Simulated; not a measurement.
**Ti$_{2}$H$_{2}$Pd: what changed settings do**

All trials start from this input:

```yaml
crystal:
  lattice:
    - [-1.429498, 1.429498, 6.266405]
    - [1.429498, -1.429498, 6.266405]
    - [1.429498, 1.429498, -6.266405]
  atoms:
    - { symbol: Ti, position: [0.659677, 0.659677, 0.0] }
    - { symbol: Ti, position: [0.340323, 0.340323, 0.0] }
    - { symbol: H, position: [0.186132, 0.186132, 0.0] }
    - { symbol: H, position: [0.813868, 0.813868, 0.0] }
    - { symbol: Pd, position: [0.0, 0.0, 0.0] }
basis:
  ecutwfc: 420
kpoints:
  mp_grid: { grid: [8, 8, 8] }
hamiltonian:
  xc: pbe
scf:
  occupations: { method: gaussian, width: 0.1 }
output:
  forces: true
  stress: true
  eigenvalues: true
```

Command:

```bash
dft run input.yaml --threads 1 --pin off --max-ram 1331MiB --backend cpu --events-out ev --progress --plain --runs-dir out
```

The run converges in 6 SCF iterations on 59 irreducible k-points: pressure -0.85 GPa, largest force 0.002 eV/Å, no gap.

The inputs are trials, many of them unsound on purpose. Their numbers show the effect of the settings and aren't properties of the material. Each trial's input is given as a difference from the reference's; energies are extrapolated to zero smearing where there is one, and pressure is positive in compression.

Problem. Trial 1 (strained):

```diff
 crystal:
   lattice:
-    - [-1.429498, 1.429498, 6.266405]
-    - [1.429498, -1.429498, 6.266405]
-    - [1.429498, 1.429498, -6.266405]
+    - [-1.5038270488, 1.4576272638, 5.879435537]
+    - [1.7460805162, -1.7965476311, 6.01201344]
+    - [1.355186966, 1.6479075483, -5.956750359]
 basis:
-  ecutwfc: 420
+  ecutwfc: "17 Ha"
 kpoints:
-  mp_grid: { grid: [8, 8, 8] }
+  mp_grid: { grid: [4, 4, 4] }
 scf:
+  algorithm: density_mixing
+  max_iter: 80
+  convergence: { dr2_threshold: "1e-4 eV" }
```

What does the program give?

Solution. The run converges in 6 SCF iterations on 36 irreducible k-points: energy 116 meV per atom above the reference, pressure -10.68 GPa, largest force 0.686 eV/Å, no gap. It warns that the SCF threshold is loose for the forces; that the SCF threshold is loose for the stress.

Problem. Trial 2:

```diff
 basis:
+  ecutrho_ratio: 5
 scf:
-  occupations: { method: gaussian, width: 0.1 }
+  occupations: { method: tetrahedron_uncorrected }
```

How does this run end?

Solution. The run converges in 8 SCF iterations on 59 irreducible k-points: energy 10.1 meV per atom above the reference, pressure -0.71 GPa, largest force 0.019 eV/Å, no gap. It warns that the printed bands weren't solved further after the SCF.

Problem. Trial 3:

```diff
 kpoints:
+  band_path: { path: [[0, 0, 0], [0.5, 0, 0], [0.5, 0.5, 0.5]], npoints: 4 }
```

What happens?

Solution. The run converges in 6 SCF iterations on 59 irreducible k-points: the reference's energy to 0.01 meV per atom, pressure -0.85 GPa, largest force 0.002 eV/Å, no gap.

Problem. Trial 4:

```diff
 scf:
-  occupations: { method: gaussian, width: 0.1 }
+  occupations: { method: gaussian, width: 0.015 }
 output:
-  forces: true
+  forces: false
```

How does this run end?

Solution. The run converges in 6 SCF iterations on 59 irreducible k-points: energy 0.04 meV per atom above the reference, pressure -0.92 GPa, no gap.

Problem. Trial 5 (volume scaled):

```diff
 crystal:
   lattice:
-    - [-1.429498, 1.429498, 6.266405]
-    - [1.429498, -1.429498, 6.266405]
-    - [1.429498, 1.429498, -6.266405]
+    - [-1.3615119774, 1.3615119774, 5.9683787334]
+    - [1.3615119774, -1.3615119774, 5.9683787334]
+    - [1.3615119774, 1.3615119774, -5.9683787334]
 kpoints:
-  mp_grid: { grid: [8, 8, 8] }
+  mp_grid: { grid: [4, 4, 4], shift: [0.5, 0.5, 0] }
 scf:
-  occupations: { method: gaussian, width: 0.1 }
+  occupations: { method: cold, width: "0.005 Ry" }
+  convergence: { dr2_threshold: "1e-8 eV" }
```

What does the program give?

Solution. The run converges in 8 SCF iterations on 15 irreducible k-points: energy 117 meV per atom above the reference, pressure 29.71 GPa, largest force 0.385 eV/Å, no gap. It warns that the SCF threshold is loose for the stress; that the mesh lowers the symmetry.

Problem. Trial 6 (origin moved):

```diff
 crystal:
   atoms:
-    - { symbol: Ti, position: [0.659677, 0.659677, 0.0] }
-    - { symbol: Ti, position: [0.340323, 0.340323, 0.0] }
-    - { symbol: H, position: [0.186132, 0.186132, 0.0] }
-    - { symbol: H, position: [0.813868, 0.813868, 0.0] }
-    - { symbol: Pd, position: [0.0, 0.0, 0.0] }
+    - { symbol: Ti, position: [1.394677, 1.380677, 0.127] }
+    - { symbol: Ti, position: [1.075323, 1.061323, 0.127] }
+    - { symbol: H, position: [0.921132, 0.907132, 0.127] }
+    - { symbol: H, position: [1.548868, 1.534868, 0.127] }
+    - { symbol: Pd, position: [0.735, 0.721, 0.127] }
 basis:
+  ecutrho_ratio: 6
 kpoints:
-  mp_grid: { grid: [8, 8, 8] }
+  mp_grid: { grid: [2, 2, 2] }
 hamiltonian:
-  xc: pbe
+  xc: revpbe
 scf:
+  lower_state_search: "off"
+  mixing: { preconditioner: ldos, q_tf: 0.67 }
+  initial_density: { chi_scale: 0, normalization: atom }
+  eigensolver: { mixed_precision: false }
+  max_iter: 93
```

How does this run end?

Solution. The program refuses the input:

```text
Error: inconsistent input (scf.mixing.q_tf, scf.mixing.preconditioner): is only consumed by preconditioner: auto | kerker | kerker_dos | resta | local_kerker
```

Next try, with these keys changed back:

```diff
 scf:
-  mixing: { preconditioner: ldos, q_tf: 0.67 }
-  initial_density: { chi_scale: 0, normalization: atom }
```

The run converges in 7 SCF iterations on 4 irreducible k-points: pressure 3.71 GPa, largest force 0.483 eV/Å, no gap. Forces of revPBE on these PAW sets can be off by 10 %.

Problem. Trial 7:

```diff
 kpoints:
-  mp_grid: { grid: [8, 8, 8] }
+  mp_grid: { grid: [4, 3, 3], shift: [0.5, 0.5, 0.5] }
```

What happens?

Solution. The run converges in 7 SCF iterations on 18 irreducible k-points: energy 26.9 meV per atom below the reference, pressure -1.65 GPa, largest force 0.221 eV/Å, no gap. It warns that the mesh lowers the symmetry.

Problem. Trial 8:

```diff
 kpoints:
-  mp_grid: { grid: [8, 8, 8] }
+  mp_grid: { grid: [4, 4, 4] }
 scf:
-  occupations: { method: gaussian, width: 0.1 }
+  occupations: { method: fixed }
+  mixing: { algorithm: msr1 }
+  initial_density: { chi_scale: 0, normalization: atom }
+  max_iter: 67
```

What happens?

Solution. The run converges in 14 SCF iterations on 13 irreducible k-points: energy 47.6 meV per atom above the reference, pressure 0.10 GPa, largest force 0.274 eV/Å, no gap. It warns that bands overlap at the filling; that the bands looked metallic on the way.

Wall time of the runs with 5 atoms in the input, where recorded: revPBE single point, 2.3 s; PBE single point (8 runs), 3.2 to 11 s each. They ran on one thread (processor not recorded). The times give a sense of scale, and aren't a controlled comparison. The program was a development build.
